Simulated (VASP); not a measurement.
A run of VASP 6.6.1 is set up as follows.

Contents of INCAR:

```
ALGO = Normal
EDIFF = 1E-7
EDIFFG = -0.05
ENCUT = 600
GGA = PE
IBRION = 2
ISIF = 3
ISMEAR = 0
LASPH = T
LCHARG = F
LREAL = F
LWAVE = F
NELM = 80
NSW = 80
PREC = Accurate
SIGMA = 0.1
```

Contents of KPOINTS:

```
k-points
0
Gamma
  10 10 10
```

File POSCAR:

```
GaH
1.0
    0.0000000000      1.8101174563      1.8101174563
    1.8101174563      0.0000000000      1.8101174563
    1.8101174563      1.8101174563      0.0000000000
Ga H
1 1
Direct
    0.0000000000      0.0000000000      0.0000000000
    0.5000000000      0.5000000000      0.5000000000
```

Potentials or basis: VASP PAW PBE potentials, release 64 (Ga_d, H).

Command:

```bash
$ cat potpaw_PBE.64/Ga_d/POTCAR potpaw_PBE.64/H/POTCAR > POTCAR
$ mpirun -np 1 vasp_std > vasp.out
```

Estimate the relaxed volume.

11.52 Å³/atom.

Estimate the relaxed cell.

a = 3.194 Å, b = 3.194 Å, c = 3.194 Å, α = 60.00°, β = 60.00°, γ = 60.00°.

The path:
| step | energy change (eV) | largest force (eV/Å) | pressure (GPa) | volume (Å³) |
| --- | --- | --- | --- | --- |
| 1 | 0.0000 | 0.0000 | 146.36 | 11.86 |
| 2 | -2.7002 | 0.0000 | -1.41 | 23.81 |
| 3 | -2.6949 | 0.0000 | 2.73 | 21.73 |
| 4 | -2.7043 | 0.0000 | -0.25 | 23.04 |

Caveat: the volume moved by over 15 % at a fixed basis, so the end points are rough; the relaxation stopped at a loose force limit of 0.05 eV/Å, so its end isn't a converged minimum.

The PBE cell relaxation behind this (2 atoms in its input) took 28 s of wall time on one MPI rank of Intel Xeon Platinum 8488C (Sapphire Rapids). The host was shared with other jobs.
